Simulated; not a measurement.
RbCl: one input, then a changed one

The cell is the one relaxed in the Materials Project (mp-23299), not relaxed further here; entries there can be hypothetical.

First run: DFT, r2SCAN, all-electron PAW with datasets made for the crystal, scalar-relativistic.

Command: `dft run input.yaml --threads 1 --pin off --max-ram 2048MiB --backend cpu --events-out ev --progress --plain --runs-dir out` The run took 8.6 s on 1 thread of Arm Neoverse V2, on a shared host.

```yaml
crystal:
  lattice:
    - [3.93597051, 0.0, 0.0]
    - [0.0, 3.93597051, 0.0]
    - [0.0, 0.0, 3.93597051]
  atoms:
    - { symbol: Rb, position: [0.0, 0.0, 0.0] }
    - { symbol: Cl, position: [0.5, 0.5, 0.5] }
kpoints:
  mp_grid: { grid: [6, 6, 6] }
  band_path:
    path:
      - [0.0, 0.0, 0.0]
      - [0.0, 0.5, 0.0]
      - [0.5, 0.5, 0.0]
      - [0.0, 0.0, 0.0]
      - [0.5, 0.5, 0.5]
      - [0.0, 0.5, 0.0]
      - [0.5, 0.5, 0.5]
      - [0.5, 0.5, 0.0]
    npoints: 8
scf:
  occupations: { method: fermi_dirac, width: 0.03 }
hamiltonian:
  xc: r2scan
  pseudopotentials: { kind: all_electron, datasets: crystal }
output:
  forces: true
  stress: true
  eigenvalues: true
  efg: { contact_densities: true }
```

Result: converged; pressure -0.05 GPa; gap on the k mesh 5.75 eV; 8 SCF iterations.

The input is then changed:

```diff
@@ -5,8 +5,8 @@
     - [0.0, 0.0, 3.93597051]
   atoms:
-    - { symbol: Rb, position: [0.0, 0.0, 0.0] }
-    - { symbol: Cl, position: [0.5, 0.5, 0.5] }
+    - { symbol: Rb, position: [0.0, 0.0, 0.0], spin: 1.0 }
+    - { symbol: Cl, position: [0.5, 0.5, 0.5], spin: 1.0 }
 kpoints:
-  mp_grid: { grid: [6, 6, 6] }
+  mp_grid: { grid: [9, 9, 9] }
   band_path:
     path:
@@ -30,3 +30,5 @@
   eigenvalues: true
   efg: { contact_densities: true }
+magnetization:
+  spin_polarized: true
```

(1) Predict the outcome of the changed run.

## Answers

(1) It converged; pressure -0.06 GPa; moment 0.00 μB; 10 SCF iterations.
